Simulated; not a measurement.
**SnO2: structures, electrostatics and pressure**

Method: DFT PBE, scalar-relativistic, plane waves, PAW. Settings: cutoff 420 eV, Γ-centred meshes no coarser than 0.19 Å⁻¹ for metals and 0.3 Å⁻¹ for insulators (2π included), Gaussian smearing.

All energies are static (0 K, no zero-point motion). The comparison covers the computed candidates alone. For metals, differences of a few meV/atom aren't resolved.  Against the elements the lowest lies at -1.61 eV/atom.

5 of the 7 relaxed structures, chosen for unlike contacts. Contacts of a pair count up to 1.25 times its shortest distance.

| cell | type or group | contacts | shortest Sn–O (Å) | V (Å³/atom) | gap on mesh (eV) |
| --- | --- | --- | --- | --- | --- |
| A | fluorite | Sn: 12 Sn + 8 O; O: 4 Sn | 2.23 | 11.34 | 0.00 |
| B | rutile | Sn: 10 Sn + 6 O; O: 3 Sn | 2.09 | 12.58 | 0.68 |
| C | anatase | Sn: 8 Sn + 6 O; O: 3 Sn | 2.09 | 14.18 | 1.32 |
| D | pyrite | Sn: 12 Sn + 6 O; O: 3 Sn | 2.11 | 11.51 | 0.59 |
| E | P3_221 | Sn: 4 Sn + 4 O; O: 2 Sn | 1.97 | 18.39 | 1.90 |

Ewald sums with the formal charges Sn +4, O -2 on these cells give, over the lowest: B 0.00, C 0.12, D 0.30, A 0.73, E 1.38 eV/atom.

Problem. Does density functional theory give the same order, and if not, why?

Solution. It gives B (rutile) 0, C (anatase) 57, D (pyrite) 102, A (fluorite) 252, E (P3_221) 307 meV/atom. Both put B first. The point charges spread the structures over 1.38 eV/atom, the full calculation over 0.31: what the model leaves out cancels most of the difference.

Problem. With H = E + PV at fixed volumes, which structure takes over first under pressure?

Solution. Enthalpies over B in meV/atom, with 1 GPa Å³ = 6.24 meV:

| P (GPa) | C | D | A | E |
| --- | --- | --- | --- | --- |
| 0 | 57 | 102 | 252 | 307 |
| 8 | 137 | 49 | 190 | 597 |
| 24 | 297 | -57 | 67 | 1178 |

D (pyrite) crosses zero first, at 102 / (6.24 × 1.06) = 15 GPa. This holds only while the pressure stays small beside the bulk moduli; compression, and phases that weren't computed, would shift it.

Cost: 18 of the runs behind this (inputs of 2 to 12 atoms) took 6.5 s to 2.9 min of wall time each (median 37 s), on 1 to 4 threads of various Arm Neoverse and Intel Xeon processors (where recorded). For example: PBE cell relaxation (15 runs, 2 to 12 atoms), 6.5 s to 2.9 min each on 1 to 4 threads; PBE relaxation (2 atoms), 87 s on one thread. Launch command of the longest: `dft run input.yaml --threads 2 --pin off --max-ram 5120MiB --backend cpu --events-out ev --progress --plain --runs-dir out`. Each time covers all that its run computed. Some hosts were shared, and the program was a development build.
